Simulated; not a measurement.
**Varying the input for ZnPt**

All trials start from this input:

```yaml
crystal:
  lattice:
    - [2.864, 0.0, 0.0]
    - [0.0, 2.864, 0.0]
    - [0.0, 0.0, 3.51]
  atoms:
    - { symbol: Zn, position: [0.5, 0.5, 0.5] }
    - { symbol: Pt, position: [0.0, 0.0, 0.0] }
basis:
  ecutwfc: 420
kpoints:
  mp_grid: { grid: [6, 6, 4] }
hamiltonian:
  xc: pbe
scf:
  occupations: { method: gaussian, width: 0.1 }
output:
  forces: true
  stress: true
  eigenvalues: true
```

Command:

```bash
dft run input.yaml --threads 1 --pin off --max-ram 1331MiB --backend cpu --events-out ev --progress --plain --runs-dir out
```

The run converges in 6 SCF iterations on 30 irreducible k-points: pressure 1.92 GPa, no gap.

The inputs are trials, many of them unsound on purpose. Their numbers show the effect of the settings and aren't properties of the material. Each trial's input is given as a difference from the reference's; energies are extrapolated to zero smearing where there is one, and pressure is positive in compression.

Trial 1:

```diff
 hamiltonian:
+  hubbard: { sites: [{ species: Zn, l: d, u_eff: 2.8 }] }
```

How does this run end?

The run converges in 8 SCF iterations on 30 irreducible k-points: pressure 2.34 GPa, no gap. It warns that the count of filled bands differs between k-points. Under a U the state reached may not be the lowest.

Trial 2:

```diff
 kpoints:
-  mp_grid: { grid: [6, 6, 4] }
+  mp_grid: { kspacing: 0.55 }
```

How does this run end?

The run converges in 7 SCF iterations on 18 irreducible k-points: energy 34.9 meV per atom above the reference, pressure 2.45 GPa, no gap.

Trial 3:

```diff
 basis:
-  ecutwfc: 420
+  xc_grid: fine
 kpoints:
-  mp_grid: { grid: [6, 6, 4] }
+  mp_grid: { grid: [2, 2, 2] }
 hamiltonian:
+  pseudopotentials: { kind: nc }
 scf:
-  occupations: { method: gaussian, width: 0.1 }
+  occupations: { method: tetrahedron_uncorrected }
+  max_iter: 69
```

What does the program give?

The program refuses the input:

```text
Error: YAML parse error: error: line 10 column 12: basis.xc_grid: `fine` is not a whole number from 1 to 63 (the points along each axis for each point of the dense box); leave the key out and the level goes by the root key accuracy, what the run computes, its functional and its kind of files
```

Next try, with these keys changed back:

```diff
-basis:
-  xc_grid: fine
+basis: {}
```

The run converges in 9 SCF iterations on 6 irreducible k-points: at 1143 eV, the cutoff that these potentials take when none is typed, pressure 17.86 GPa, no gap, on another set of potentials (valence electrons Zn 20, Pt 18; in the reference Zn 12, Pt 18). It warns that the printed bands weren't solved further after the SCF.

Trial 4:

```diff
 basis:
+  precision: f64
 kpoints:
-  mp_grid: { grid: [6, 6, 4] }
+  mp_grid: { kspacing: 0.84 }
 hamiltonian:
-  xc: pbe
+  xc: pw92
+  dispersion: d3bj
```

What does the program give?

The run converges in 6 SCF iterations on 6 irreducible k-points: pressure -16.55 GPa, no gap. It warns that the dispersion damping is borrowed from another functional.

Trial 5:

```diff
 basis:
-  ecutwfc: 420
+  ecutwfc: 410
 kpoints:
-  mp_grid: { grid: [6, 6, 4] }
+  mp_grid: { grid: [3, 3, 1] }
 hamiltonian:
-  xc: pbe
+  xc: lda
+  dispersion: rvv10
 scf:
+  eigensolver: { kind: davidson }
+  max_iter: 98
```

What does the program give?

The program refuses the input:

```text
Error: inconsistent input (hamiltonian.dispersion, hamiltonian.xc): `dispersion: rvv10` has no canonical (b, C) pairing for the chosen semilocal exchange/correlation — only rPW86-x + PBE96-c (the original rVV10) and r²SCAN are tabulated
```

Next try, with these keys changed back:

```diff
 hamiltonian:
-  dispersion: rvv10
```

The run converges in 7 SCF iterations on 3 irreducible k-points: pressure -15.71 GPa, gap on the sampled k-points 2.57 eV (the reference is a metal, so it comes from the sampling or the changed settings). It warns that the cutoff lies under the recommended one, 420 eV for these potentials.

Trial 6 (strained):

```diff
 crystal:
   lattice:
-    - [2.864, 0.0, 0.0]
-    - [0.0, 2.864, 0.0]
-    - [0.0, 0.0, 3.51]
+    - [2.8545914774, 0.0036928388, -0.0307995577]
+    - [0.0036928388, 2.8931077635, 0.0296606383]
+    - [-0.0377466646, 0.0363508521, 3.5022379158]
 basis:
-  ecutwfc: 420
+  ecutwfc: "11 Ha"
+  ecutrho_ratio: 8
 kpoints:
-  mp_grid: { grid: [6, 6, 4] }
+  mp_grid: { grid: [2, 2, 1], shift: [0, 0, 0.5] }
```

How does this run end?

The run converges in 11 SCF iterations on 4 irreducible k-points: energy 1.87 eV per atom above the reference, pressure 12.60 GPa, no gap. It warns that the cutoff lies under the recommended one, 420 eV for these potentials.

Wall time of the runs with 2 atoms in the input, where recorded: LDA single point, 3.8 s; LDA+D3(BJ) single point, 4.2 s; PBE single point (4 runs), 3.5 to 5.3 s each; PBE+U single point, 10 s. They ran on one thread (processor not recorded). This isn't a like-for-like benchmark. The program was a development build.
